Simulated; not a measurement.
The following input was run with an electronic-structure code.

```yaml
crystal:
  lattice:
    - [1.4388076587, 0.8306959891, 4.7066580975]
    - [-1.4388076587, 0.8306959891, 4.7066580975]
    - [0.0, -1.6613919781, 4.7066580975]
  atoms:
    - { symbol: Li, position: [0.0, 0.0, 0.0] }
    - { symbol: Al, position: [0.5, 0.5, 0.5] }
    - { symbol: O, position: [0.2356013805, 0.2356013805, 0.2356013805] }
    - { symbol: O, position: [0.7643986195, 0.7643986195, 0.7643986195] }
basis:
  ecutwfc: 420
kpoints:
  mp_grid: { grid: [9, 9, 9] }
hamiltonian:
  xc: pbesol
scf:
  occupations: { method: gaussian, width: 0.02 }
output:
  forces: true
  stress: true
  eigenvalues: true
```

Launched with
```bash
dft run input.yaml --threads 1 --pin off --max-ram 1331MiB --backend cpu --events-out ev --progress --plain --runs-dir out
```

These are results of DFT PBEsol, scalar-relativistic, plane waves, PAW, not measurements.

From the run's log, abridged (iterations and final results):

```
SCF iter   1: F=—  HF=-1855.201047 eV  |F-HF|=—  |Δ(HF+E_count)|=         —  Δρ=1.43e-2  dr2=5.51e-2  ethr=1.77e-3  ⟨swp⟩=6.2  Hψ=6629  notcnv=0
SCF iter   2: F=—  HF=-1855.184871 eV  |F-HF|=—  |Δ(HF+E_count)|=   1.62e-2  Δρ=1.94e-3  dr2=1.20e-3  ethr=3.06e-4  ⟨swp⟩=2.9  Hψ=2696  notcnv=0
SCF iter   3: F=—  HF=-1855.184634 eV  |F-HF|=—  |Δ(HF+E_count)|=   2.37e-4  Δρ=6.81e-4  dr2=7.64e-5  ethr=6.64e-6  ⟨swp⟩=2.4  Hψ=1916  notcnv=0
SCF iter   4: F=—  HF=-1855.184602 eV  |F-HF|=—  |Δ(HF+E_count)|=   3.23e-5  Δρ=3.16e-5  dr2=2.70e-7  ethr=4.25e-7  ⟨swp⟩=2.0  Hψ=1209  notcnv=0
SCF iter   5: F=-1855.184602 eV  HF=-1855.184602 eV  |F-HF|=1.46e-8  |Δ(HF+E_count)|=   2.47e-8  Δρ=6.87e-6  dr2=2.25e-8  ethr=1.50e-9  ⟨swp⟩=2.0  Hψ=1870  notcnv=0
SCF iter   6: F=-1855.184602 eV  HF=-1855.184602 eV  |F-HF|=1.70e-10  |Δ(HF+E_count)|=   5.09e-9  Δρ=1.30e-6  dr2=4.53e-10  ethr=1.25e-10  ⟨swp⟩=2.1  Hψ=3448  notcnv=0
SCF 1 converged in 6 iterations: F = -1855.184602 eV  dr2 = 4.53e-10
SCF converged after 6 iterations
Free energy (F): -1855.184602 eV
Harris-Foulkes:  -1855.184602 eV  (|F-HF|=1.70e-10)
Internal energy: -1855.184602 eV  (E = F + TS)
E sigma→0 (E₀):  -1855.184602 eV
Fermi energy:    8.854693 eV
--- Per-component energies (eV) ---
  E_band       = -73.911292
  E_kinetic    = 404.197000
  E_local      = -774.588788  (includes V_loc(G=0)·N_el)
  E_nonlocal   = 72.399971
  E_hartree    = 273.271411
  E_xc         = -199.446608
  E_vxc        = -234.919028  (∫ρ·V_xc dr)
  E_paw        = -779.733487  (= ΣΔE_a)
  E_vpaw       = -87.548179  (= ΣTr[D̂ρ^β])
  E_aug_tail   = 0.004998  (compensation charges beyond the density's cutoff)
  E_ewald      = -851.378814
  E_core_change = 0.089715  (= ΣΔE_core)
  E_smearing   =  0.000000  (= −TS)
--- Forces (eV/Å), atoms counted from 1 ---
  atom   1  Li     0.00000000     0.00000000     0.00000000
  atom   2  Al     0.00000000     0.00000000     0.00000000
  atom   3  O      0.00000000     0.00000000     0.75453221
  atom   4  O      0.00000000     0.00000000    -0.75453221
--- Stress (GPa, compression-positive) ---
       -9.786818       0.000000       0.000000
        0.000000      -9.786818       0.000000
        0.000000       0.000000       4.201991
  P = ⅓ Tr σ = -5.1239 GPa (-51.239 kbar)
--- Band table (eV; the first three rows and the last of 85) ---
  k-point 0: bands = ["-36.3522", "-12.5159", "-10.3081", "1.3417", "4.6944", "4.6944", "5.6071", "5.6071", "5.8285", "11.6729", "13.5774", "19.2908", "20.3074"]
  k-point 1: bands = ["-36.3487", "-12.3682", "-10.2533", "1.4599", "3.9201", "4.5574", "4.9855", "5.5244", "5.9912", "12.3013", "14.1429", "19.1413", "19.7271"]
  k-point 2: bands = ["-36.3398", "-11.9532", "-10.1304", "1.7373", "2.5423", "3.8282", "4.2436", "5.3069", "5.8752", "13.5495", "15.2846", "18.3906", "19.0765"]
  k-point 84: bands = ["-36.3485", "-12.2758", "-10.4268", "2.4538", "3.5932", "4.5690", "4.8203", "5.2159", "5.5023", "13.3550", "14.3437", "17.6782", "20.1072"]
```

The calculation finished and met its thresholds.

Time and hardware: the PBEsol single point behind this (4 atoms in its input) took 2.1 s of wall time on one thread (processor not recorded). The program was a development build.
